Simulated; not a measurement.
**SnSeS under changes of volume**

One of the cells (25.975 Å³/atom); the others are scaled copies at fixed shape and fractional positions:

```
Sn Se S
1.0
     3.76020    0.00000    0.00000
    -1.88010    3.25643    0.00000
     0.00000    0.00000    6.36403
Sn Se S
1 1 1
Cartesian
  0.0000 2.1710 0.0487
  0.0000 0.0000 4.8221
  1.8801 1.0855 1.4933
```

The cell comes from a database or a generator and needn't be the stable form of this composition.

```yaml
Program: an electronic-structure code
Functional: PBE
Potentials_or_basis: built-in PAW
Cutoff: "420 eV (not typed: the program's choice for these potentials)"
k_mesh: 8 × 8 × 4
Occupations: fermi-dirac, width 0.05 eV
Spin: no spin polarisation
```

| volume (Å³/atom) | energy over the lowest point (meV/atom) | pressure (GPa) | gap on the mesh (eV) | largest force (eV/Å) |
| --- | --- | --- | --- | --- |
| 24.417 | ? | ? | ? | ? |
| 24.936 | 26.98 | 5.1 | 1.07 | 0.689 |
| 25.456 | 13.12 | 3.5 | 1.03 | 0.466 |
| 25.975 | 4.35 | 2.0 | 1.00 | 0.260 |
| 26.495 | 0.14 | 0.6 | 0.96 | 0.072 |
| 27.015 | 0.00 | -0.5 | 0.92 | 0.101 |
| 27.534 | 3.50 | -1.6 | 0.89 | 0.260 |

Q: What does the run at 24.417 Å³/atom give?

A: Energy over the lowest point 46.53 meV/atom; pressure 7.0 GPa; gap on the mesh 1.11 eV; largest force 0.933 eV/Å.

Worked out: A Birch-Murnaghan fit of order 3 (a polynomial in V^(-2/3)) to the other rows has its minimum at 26.77 Å³/atom with B0 = V·E''(V) = 61 GPa and B' = 4.7 at fixed shape and positions, which overstates the stiffness. It gives 46.51 meV/atom at 24.417 Å³/atom, against the run's 46.53, and -dE/dV = 7.0 GPa, against 7.0. A straight line through the other rows of the gap, of slope -1.83 eV per unit of ln V, extrapolates to 1.11 eV, against the run's 1.11.

Energies are extrapolated to zero smearing.

Caveats: spin-orbit coupling is left out, which moves the levels of the heavy elements; this functional lacks dispersion, which binds the layers, so the pressure and a relaxed spacing across them are unreliable.

A mesh can miss the band edges.

Cost: 7 timed runs behind this (PBE single point; inputs of 3 atoms) needed 3 to 4.3 s of wall time each (median 3.3 s), on 2 threads of Arm Neoverse V1. Launch command: `dft run input.yaml --threads 2 --pin off --max-ram 5120MiB --backend cpu --events-out ev --progress --plain --runs-dir out`. The hosts were shared, so the times are rough. The program was a development build.
